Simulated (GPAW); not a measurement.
# BaS (Fm-3m) in GPAW: a series of runs

The runs below take BaS through equation of state, single point, with r2SCAN, TB-mBJ.

Program: GPAW 26.7.0. These are calculated values, not measurements. Logs are shortened: lines on timing, memory, paths and dates and some standing lists are left out, and cuts for length are marked. The log counts tension as positive stress, the text compression.

**The experiment to reproduce.**

From a printed reference work, monograph, original work of 1988, for a bulk crystal of BaS at 2 K: band gap 3.806 eV (indirect).

How close the calculation comes is told below.

### 1 The structure

Symmetry: Fm-3m, No. 225, cubic system. Conventional cell: a = 6.388 Å, b = 6.388 Å, c = 6.388 Å, α = 90.00°, β = 90.00°, γ = 90.00°. Around Ba (site symmetry m-3m) lie 6 S at 3.19 Å. Around S (site symmetry m-3m) lie 6 Ba at 3.19 Å.

### 2 Equation of state, r2SCAN

Contents of run.py:

```python
from ase import Atoms
from ase.eos import EquationOfState
from ase.io import Trajectory
from ase.units import GPa
from gpaw import GPAW, PW

atoms = Atoms(['Ba', 'S'],
              cell=[[0.0, 3.19375, 3.19375],
                    [3.19375, 0.0, 3.19375],
                    [3.19375, 3.19375, 0.0]],
              scaled_positions=[[0.0, 0.0, 0.0],
                                [0.5, 0.5, 0.5]],
              pbc=True)

traj = Trajectory('eos.traj', 'w')
volumes, energies = [], []
for x in [0.94, 0.96, 0.98, 1.0, 1.02, 1.04, 1.06]:
    a = atoms.copy()
    a.set_cell(atoms.cell * x**(1 / 3), scale_atoms=True)
    calc = GPAW(mode=PW(600),
                xc='MGGA_X_R2SCAN+MGGA_C_R2SCAN',
                kpts={'size': (7, 7, 7), 'gamma': True},
                occupations={'name': 'fermi-dirac', 'width': 0.05},
                nbands=16,
                convergence={'density': 1e-05, 'energy': 1e-05},
                maxiter=150,
                txt=f'eos-{x:.2f}.txt')
    a.calc = calc
    energies.append(a.get_potential_energy(force_consistent=True))
    volumes.append(a.get_volume())
    p = -a.get_stress()[:3].mean() / GPa
    calc.write(f'eos-{x:.2f}.gpw')
    traj.write(a)
    print(f'{x:.2f} {volumes[-1]:10.4f} A^3 {energies[-1]:14.6f} eV {p:9.3f} GPa', flush=True)

v0, e0, B = EquationOfState(volumes, energies, eos='birchmurnaghan').fit()
print(f'V0 = {v0:.4f} A^3, E0 = {e0:.6f} eV, B0 = {B / GPa:.2f} GPa')
```

Potentials or basis: GPAW PAW data sets (gpaw-data 1.2.1), pw.

Command:

```
$ OMP_NUM_THREADS=1 python run.py
```

Standard output:

```text
__  _  _
 | _ |_)|_||  |
 |__||  | ||/\| - 26.7.0

Input parameters:
  mode=PW(ecut=600.0),
  convergence={'density': 1e-05, 'energy': 1e-05},
  kpts=MonkhorstPack(size=(7, 7, 7), gamma=True),
  maxiter=150,
  nbands=16,
  occupations=Occupations(name='fermi-dirac', width=0.05),
  xc=XC(name='MGGA_X_R2SCAN+MGGA_C_R2SCAN')

Diagonalizing LCAO Hamiltonian
Converting LCAO to pw mode

                 S

       Ba

Atoms  # Å, Bohr magnetons
|   | symbol |        x |        y |        z |    initial magnetic moments |
|---|--------|----------|----------|----------|-----------------------------|
| 0 |     Ba | 0.000000 | 0.000000 | 0.000000 | ( 0.0000,  0.0000,  0.0000) |
| 1 |      S | 3.128553 | 3.128553 | 3.128553 | ( 0.0000,  0.0000,  0.0000) |

Unit cell  # Å
| periodic |        x |        y |        z |  lengths |    angles |
|----------|----------|----------|----------|----------|-----------|
|      yes | 0.000000 | 3.128553 | 3.128553 | 4.424442 | 60.000000 |
|      yes | 3.128553 | 0.000000 | 3.128553 | 4.424442 | 60.000000 |
|      yes | 3.128553 | 3.128553 | 0.000000 | 4.424442 | 60.000000 |

Number of symmetries: 48
Symmetry operations  # r_c * U_cc + t_c -> r_c
|    | kind |            matrix            |
|----|------|------------------------------|
|  0 |  σ   |  1, 0, 0,  1, 0,-1,  1,-1, 0 |
|  1 |  C2  |  1, 0, 0,  1,-1, 0,  1, 0,-1 |
|  2 |  E   |  1, 0, 0,  0, 1, 0,  0, 0, 1 |
|  3 |  σ   |  1, 0, 0,  0, 0, 1,  0, 1, 0 |
|  4 |  C4  |  1, 0,-1,  1, 0, 0,  1,-1, 0 |
|  5 |  S6  |  1, 0,-1,  1,-1, 0,  1, 0, 0 |
|  6 |  σ   |  1, 0,-1,  0, 1,-1,  0, 0,-1 |
|  7 |  C3  |  1, 0,-1,  0, 0,-1,  0, 1,-1 |
|  8 |  S6  |  1,-1, 0,  1, 0, 0,  1, 0,-1 |
|  9 |  C4  |  1,-1, 0,  1, 0,-1,  1, 0, 0 |
| 10 |  C3  |  1,-1, 0,  0,-1, 1,  0,-1, 0 |
| 11 |  σ   |  1,-1, 0,  0,-1, 0,  0,-1, 1 |
| 12 |  σ   |  0, 1, 0,  1, 0, 0,  0, 0, 1 |
| 13 |  C4  |  0, 1, 0,  0, 1,-1, -1, 1, 0 |
| 14 |  C3  |  0, 1, 0,  0, 0, 1,  1, 0, 0 |
| 15 |  S6  |  0, 1, 0, -1, 1, 0,  0, 1,-1 |
| 16 |  C2  |  0, 1,-1,  1, 0,-1,  0, 0,-1 |
| 17 |  σ   |  0, 1,-1,  0, 1, 0, -1, 1, 0 |
| 18 |  S4  |  0, 1,-1,  0, 0,-1,  1, 0,-1 |
| 19 |  C4  |  0, 1,-1, -1, 1, 0,  0, 1, 0 |
| 20 |  C3  |  0, 0, 1,  1, 0, 0,  0, 1, 0 |
| 21 |  σ   |  0, 0, 1,  0, 1, 0,  1, 0, 0 |
| 22 |  S6  |  0, 0, 1,  0,-1, 1, -1, 0, 1 |
| 23 |  C4  |  0, 0, 1, -1, 0, 1,  0,-1, 1 |
| 24 |  S4  |  0, 0,-1,  1, 0,-1,  0, 1,-1 |
| 25 |  C3  |  0, 0,-1,  0, 1,-1,  1, 0,-1 |
| 26 |  C2  |  0, 0,-1,  0,-1, 0, -1, 0, 0 |
| 27 |  S6  |  0, 0,-1, -1, 0, 0,  0,-1, 0 |
| 28 |  S4  |  0,-1, 1,  1,-1, 0,  0,-1, 0 |
| 29 |  C4  |  0,-1, 1,  0, 0, 1, -1, 0, 1 |
| 30 |  C2  |  0,-1, 1,  0,-1, 0,  1,-1, 0 |
| 31 |  σ   |  0,-1, 1, -1, 0, 1,  0, 0, 1 |
| 32 |  C3  |  0,-1, 0,  1,-1, 0,  0,-1, 1 |
| 33 |  S6  |  0,-1, 0,  0, 0,-1, -1, 0, 0 |
| 34 |  S4  |  0,-1, 0,  0,-1, 1,  1,-1, 0 |
| 35 |  C2  |  0,-1, 0, -1, 0, 0,  0, 0,-1 |
| 36 |  C2  | -1, 1, 0,  0, 1, 0,  0, 1,-1 |
| 37 |  S6  | -1, 1, 0,  0, 1,-1,  0, 1, 0 |
| 38 |  S4  | -1, 1, 0, -1, 0, 1, -1, 0, 0 |
| 39 |  C3  | -1, 1, 0, -1, 0, 0, -1, 0, 1 |
| 40 |  S6  | -1, 0, 1,  0, 0, 1,  0,-1, 1 |
| 41 |  C2  | -1, 0, 1,  0,-1, 1,  0, 0, 1 |
| 42 |  C3  | -1, 0, 1, -1, 1, 0, -1, 0, 0 |
| 43 |  S4  | -1, 0, 1, -1, 0, 0, -1, 1, 0 |
| 44 |  C2  | -1, 0, 0,  0, 0,-1,  0,-1, 0 |
| 45 |  i   | -1, 0, 0,  0,-1, 0,  0, 0,-1 |
| 46 |  σ   | -1, 0, 0, -1, 1, 0, -1, 0, 1 |
| 47 |  C2  | -1, 0, 0, -1, 0, 1, -1, 1, 0 |

BZ-sampling:
  Number of BZ points: 343
  Number of IBZ points: 20

  Monkhorst-Pack size: [7, 7, 7]
  Monkhorst-Pack shift: [0, 0, 0]

K-points  # in reciprocal-cell coordinates
|     |                                coordinates |     weight |
|-----|--------------------------------------------|------------|
|   0 | (  0.00000000,   0.00000000,   0.00000000) | 0.00291545 |
|   1 | (  0.14285714,   0.14285714,   0.00000000) | 0.01749271 |
|   2 | (  0.14285714,   0.14285714,   0.14285714) | 0.02332362 |
|   3 | (  0.28571429,   0.14285714,   0.14285714) | 0.03498542 |
|   4 | (  0.28571429,   0.28571429,   0.00000000) | 0.01749271 |
|   5 | (  0.28571429,   0.28571429,   0.14285714) | 0.06997085 |
|   6 | (  0.28571429,   0.28571429,   0.28571429) | 0.02332362 |
|   7 | (  0.42857143,  -0.28571429,  -0.28571429) | 0.03498542 |
|   8 | (  0.42857143,   0.28571429,  -0.42857143) | 0.13994169 |
|   9 | (  0.42857143,   0.28571429,  -0.28571429) | 0.06997085 |
| ... |                                            |            |
|  19 | (  0.42857143,   0.42857143,   0.42857143) | 0.02332362 |

Plane wave coefficients: 2085
Cutoff: 600.0 eV

Spin-components: 1 (collinear spins)
Bands:           16
Projectors:      11
Spin-degeneracy: 2
Datatype:        complex128

Parallelization:
  kpt:    1
  domain: 1
  band:   1

Density:
  Valence electrons: 16.0
  Components: 1
  Grid points: [25 25 25]
  Charge: 0.0  # |e|

Potential:
  Grid points: [25 25 25]

species:
  Ba:
    name:    Barium
    Z:       56.0
    valence: 10
    core:    46
    charge:  0.0  # [|e|]
    compensation charges:
      type: gauss
      rc: 0.37  # [Å]
      lmax: 2
    cutoffs:
      filter: 2.06  # [Å]
      core: 2.33  # [Å]
    projectors
    | kind |    occ | energy [eV] | rcut [Å] |
    |------|--------|-------------|----------|
    |   5s |  2.000 |     -33.644 |    1.164 |
    |   6s |  2.000 |      -3.229 |    1.164 |
    |   5p |  6.000 |     -18.744 |    1.164 |
    |    p |        |       0.000 |    1.164 |
    |    d |        |       0.000 |    1.164 |
    |    d |        |      27.211 |    1.164 |

    Using partial waves for Ba as LCAO basis

  S:
    name:    Sulfur
    Z:       16.0
    valence: 6
    core:    10
    charge:  0.0  # [|e|]
    compensation charges:
      type: gauss
      rc: 0.24  # [Å]
      lmax: 2
    cutoffs:
      filter: 1.77  # [Å]
      core: 1.66  # [Å]
    projectors
    | kind |    occ | energy [eV] | rcut [Å] |
    |------|--------|-------------|----------|
    |   3s |  2.000 |     -17.254 |    0.974 |
    |   3p |  4.000 |      -7.008 |    0.979 |
    |    s |        |       9.957 |    0.974 |
    |    p |        |      20.203 |    0.979 |
    |    d |        |       0.000 |    0.900 |

    Using partial waves for S as LCAO basis

Reference energy: -232135.462409  # eV

eigensolver:
  PPCG
  Converge bands: occupied
  niter=2

density mixing:
  MSR1-Mixer
  Pratt-step length: 0.05
  Maximum mixing coefficient: 0.75
  Old densities: 10
  SVD Regularization: 0.005
  Good broyden scale: 1.0
  Trust region scale: 1.0
  Backstep threshold: 4.0
  History deletion threshold: 6.0
  Fourier metric: weight=20.0, sigma=0.015

occupation numbers:
  Fermi-Dirac:
    width: 0.0500  # eV

poisson solver:
  ecut: 4800.0  # eV

xc functional:
  name: MGGA_X_R2SCAN+MGGA_C_R2SCAN with 2 nearest neighbor stencil

convergence criteria:
- Maximum integral of absolute [dens]ity change: 1e-05 electrons / valence electron
- Maximum [total energy] change in last 3 cyles: 1e-05 eV / valence electron
- Maximum integral of absolute [eigenst]ate change: 4e-08 eV^2 / valence electron
maximum number of iterations: 150

SCF iterations
|iter     | |      energy | eigst |  dens |
|---------|-|-------------|-------|-------|
|iter:   1| |  -34.910717 | -0.15 |       |
|iter:   2| |  -30.039422 | -1.75 | -1.04 |
|iter:   3| |-1147794714.666839 | +8.30 | -1.05 |
|iter:   4| |  -11.000271 | +2.19 | +3.41 |
|iter:   5| |  -29.808675 | +1.08 | -0.34 |
|iter:   6| |  -29.774887 | -0.82 | -1.37 |
|iter:   7| |  -29.761999 | -2.48 | -1.36 |
|iter:   8| |  -29.713362 | -2.49 | -1.46 |
|iter:   9| |  -29.713122 | -4.58 | -2.23 |
|iter:  10| |  -29.712273 | -4.60 | -2.30 |
|iter:  11| |  -29.712020 | -5.12 | -2.58 |
|iter:  12| |  -29.711957 | -5.55 | -2.89 |
|iter:  13| |  -29.711950c| -6.25 | -3.40 |
|iter:  14| |  -29.711950c| -8.27c| -4.70 |
|iter:  15| |  -29.711950c| -8.23c| -5.10c|

Converged in 15 steps
Energy contributions relative to reference atoms: (reference = -232135.462409)

Energy contributions:
  Kinetic:           0.841464
  Coulomb:           1.762292
  Zero:             -0.684150
  External:          0.000000
  Xc:              -31.631556
  Entropy:          -0.000000
  Spinorbit:         0.000000
  ----------------------------
  Free energy:     -29.711950
  Extrapolated:    -29.711950

dipole moment: (-37.753708, -37.753708, -37.753708)  # |e|*Ang

Fermi level: 6.528
Eigenvalues  # (at kpt = [0.000, 0.000, 0.000])
| band index |      eig [eV] | occ [0-2] |
|------------|---------------|-----------|
|          0 |       -21.370 |     2.000 |
|          1 |        -6.052 |     2.000 |
|          2 |        -6.052 |     2.000 |
|          3 |        -6.052 |     2.000 |
|          4 |        -5.696 |     2.000 |
|          5 |         5.176 |     2.000 |
|          6 |         5.176 |     2.000 |
|          7 |         5.176 |     2.000 |
|          8 |         9.501 |     0.000 |
|          9 |         9.501 |     0.000 |
|         10 |         9.501 |     0.000 |
|         11 |         9.769 |     0.000 |
|         12 |        10.595 |     0.000 |
|         13 |        10.595 |     0.000 |
|         14 |        14.382 |     0.000 |
|         15 |        21.105 |     0.000 |

Gap: 2.435 eV
Transition (v -> c):
  (s=0, k=0, n=7, [0.00, 0.00, 0.00]) -> (s=0, k=16, n=8, [0.43, 0.43, 0.00])
Direct/indirect transitions are different
Direct gap: 2.535 eV
Transition at: (s=0, k=16, n=7, [0.43, 0.43, 0.00])

Stress tensor  # eV/Ang^3
|         x |         y |         z |
|-----------|-----------|-----------|
| -0.029473 |  0.000000 |  0.000000 |
|  0.000000 | -0.029473 | -0.000000 |
|  0.000000 | -0.000000 | -0.029473 |

# Writing to eos-0.94.gpw (mode='')
```

Run time: 6.3 min. Hardware: 1 thread of Arm Neoverse V2, shared host; peak memory 0.97 GiB.

Results:

- Equilibrium volume: 33.45 Å³/atom (rough: see the caveat)
- Bulk modulus: 44 GPa (rough)

Energy against volume, from the lowest point:
| volume (Å³/atom) | energy (meV/atom) |
| --- | --- |
| 30.622 | 38.61 |
| 31.273 | 21.95 |
| 31.925 | 10.28 |
| 32.576 | 3.12 |
| 33.228 | 0.00 |
| 33.879 | 0.51 |
| 34.531 | 4.31 |

Caveat: the PAW data sets were made with another functional, which shifts forces and pressure a little. The run has no spin-orbit coupling, so splittings on Ba are missing.

### 3 Single point, TB-mBJ

Contents of run.py:

```python
from ase import Atoms
from ase.dft.bandgap import bandgap
from ase.io import write
from gpaw import GPAW, PW

atoms = Atoms(['Ba', 'S'],
              cell=[[0.0, 3.19375, 3.19375],
                    [3.19375, 0.0, 3.19375],
                    [3.19375, 3.19375, 0.0]],
              scaled_positions=[[0.0, 0.0, 0.0],
                                [0.5, 0.5, 0.5]],
              pbc=True)

calc = GPAW(mode=PW(600),
            xc='TB09',
            kpts={'size': (8, 8, 8), 'gamma': True},
            occupations={'name': 'fermi-dirac', 'width': 0.05},
            nbands=16,
            convergence={'density': 1e-05, 'energy': 1e-05},
            eigensolver='cg',
            maxiter=150,
            txt='gpaw.txt')
atoms.calc = calc
energy = atoms.get_potential_energy()
calc.write('gs.gpw')
write('result.traj', atoms)
print('Fermi level:', round(calc.get_fermi_level(), 4), 'eV')
print(f'Gap: {bandgap(calc)[0]:.4f} eV, direct: {bandgap(calc, direct=True)[0]:.4f} eV')
```

Potentials or basis: GPAW PAW data sets for LDA (gpaw-data 1.2.1), pw.

Command:

```
$ OMP_NUM_THREADS=1 python run.py
```

Run time: 72 s. Hardware: 1 thread of Arm Neoverse V2, shared host; peak memory 0.31 GiB.

The run converged. Its results:

```
Band gap on the k mesh : 3.16 eV, indirect (least direct gap 3.27 eV)
```

Levels at points of the mesh, in eV from the valence-band top:
```tsv
k point	band 4	band 5	band 6	band 7	band 8	band 9	band 10	band 11	band 12
(0.00, 0.00, 0.00)	-11.12	-10.27	0.00	0.00	0.00	4.65	4.65	4.65	5.17
(0.50, 0.50, 0.00)	-11.28	-10.21	-0.38	-0.10	-0.10	3.16	6.16	6.80	7.95
(0.50, 0.50, 0.50)	-11.15	-9.11	-1.56	-0.98	-0.98	6.36	6.94	6.94	6.96
```

Caveat: a model potential gives levels but no total energy; the PAW data sets were made with another functional, which shifts forces and pressure a little; spin-orbit coupling is left out, which moves the levels of the heavy elements.

### 4 Against experiment

Step 3. Against the measured gap of BaS, 3.806 eV (indirect; 2 K; a printed reference work, monograph, original work of 1988), the calculated 3.16 eV is off by -0.64 eV. Spin-orbit coupling on Ba is left out. The value is that of TB-mBJ on a finite k mesh, which can miss the band edges, without temperature or zero-point motion.
